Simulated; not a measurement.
## Mo (Im-3m), an elastic constant from a strain scan

Level of theory: DFT PBE, scalar-relativistic, plane waves, PAW. The runs took a 420 eV cutoff, a Γ-centred 26×26×26 mesh and Gaussian smearing (0.15 eV). No spin polarisation. Energies are free energies at this smearing, counted from the undisturbed cell; pressure is positive in compression.

Reference structure (relaxed at this level; with this scan's settings it stands at 0.1 GPa):

```
Mo
1.0
    -1.58022    1.58022    1.58022
     1.58022   -1.58022    1.58022
     1.58022    1.58022   -1.58022
Mo
1
Direct
  0.00000 0.00000 0.00000
```

The cell is strained by ε times the Voigt pattern (0, 1, 0, 0, 0, 0) (xx, yy, zz, yz, xz, xy; engineering shear) with fractional coordinates fixed. The cell holds 1 atom in V0 = 15.78 Å³. The stress column is τ = (1/V0) dE/dε, got from the stress tensor σ (compression positive) at each point as −det(1 + εP) σ : P(1 + εP)⁻¹, with P the pattern as a tensor.

| ε | ΔE (meV/atom) | τ (GPa) |
| --- | --- | --- |
| -0.0400 | 40.398 | -21.175 |
| -0.0300 | 22.369 | -15.475 |
| -0.0200 | 9.815 | -10.058 |
| -0.0100 | 2.456 | -4.930 |
| 0.0000 | 0.000 | -0.104 |
| 0.0100 | 2.147 | 4.411 |
| 0.0200 | 8.588 | 8.614 |
| 0.0300 | 19.021 | 12.517 |
| 0.0350 | 25.643 | 14.361 |
| 0.0400 | ? | ? |

Question: Which combination of elastic constants does this scan measure, and how large is it?

Answer: For small ε, τ = τ0 + Kε with K = pᵀCp, which for this pattern is C11 in the cubic axes. The parabola through τ at ε = -0.0100, 0 and 0.0100 has slope K = 467 GPa at zero. The energies per cell, E = NΔE, of the same two points give K = 2[E(ε₊)/ε₊ − E(ε₋)/ε₋]/[(ε₊ − ε₋)V0] = 467 GPa, in agreement.

Question: Predict the withheld row at ε = 0.0400 from the harmonic law, and compare.

Answer: ΔE = V0(τ0 ε + Kε²/2)/N = 36.398 meV/atom and τ = 18.58 GPa. The calculation gives 33.157 meV/atom and 16.13 GPa: the energy lies 9 % below the harmonic value, as bonds soften when stretched.

In a metal these slopes depend on the k mesh and the smearing.

Cost: 10 runs of about 0.95 core-minutes in all, on Intel Xeon 6975P-C (Granite Rapids) (shared hosts).